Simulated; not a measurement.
## ScAs under changes of volume

One of the cells (20.391 Å³/atom); the others are scaled copies at fixed shape and fractional positions:

```
As Sc
1.0
     0.00000    2.73200    2.73200
     2.73200    0.00000    2.73200
     2.73200    2.73200    0.00000
As Sc
1 1
Direct
  0.50000 0.50000 0.50000
  0.00000 0.00000 0.00000
```

* Program: an electronic-structure code
* Functional: PBE
* Potentials or basis: all-electron LAPW, scalar-relativistic
* Cutoff: 253 eV (chosen from the basis error)
* Basis error allowed: 0.0005 eV/atom
* k mesh: 8 × 8 × 8
* Occupations: fermi-dirac, width 0.05 eV
* Spin: no spin polarisation

```csv
volume (Å³/atom),energy over the lowest point (meV/atom),pressure (GPa)
19.168,30.52,7.2
19.576,15.06,4.9
19.983,5.15,2.9
20.391,?,?
20.799,0.00,-0.7
21.207,3.84,-2.3
21.615,11.45,-3.7
```

What does the run at 20.391 Å³/atom give?

Energy over the lowest point 0.29 meV/atom; pressure 1.0 GPa.

Worked out: A Birch-Murnaghan fit of order 3 (a polynomial in V^(-2/3)) to the other rows has its minimum at 20.62 Å³/atom with B0 = V·E''(V) = 86 GPa and B' = 4.0. It gives 0.29 meV/atom at 20.391 Å³/atom, against the run's 0.29, and -dE/dV = 1.0 GPa, against 1.0.

Energies are extrapolated to zero smearing.

The runs don't all hold the same shells in valence.

Time and hardware: 7 timed runs behind this (PBE single point; inputs of 2 atoms) took 5.6 to 6.7 s of wall time each (median 6.2 s), on one thread of Arm Neoverse V2. Launch command: `dft run input.yaml --threads 1 --pin off --max-ram 2560MiB --backend cpu --events-out ev --progress --plain --runs-dir out`. The hosts were shared, and the program was a development build.
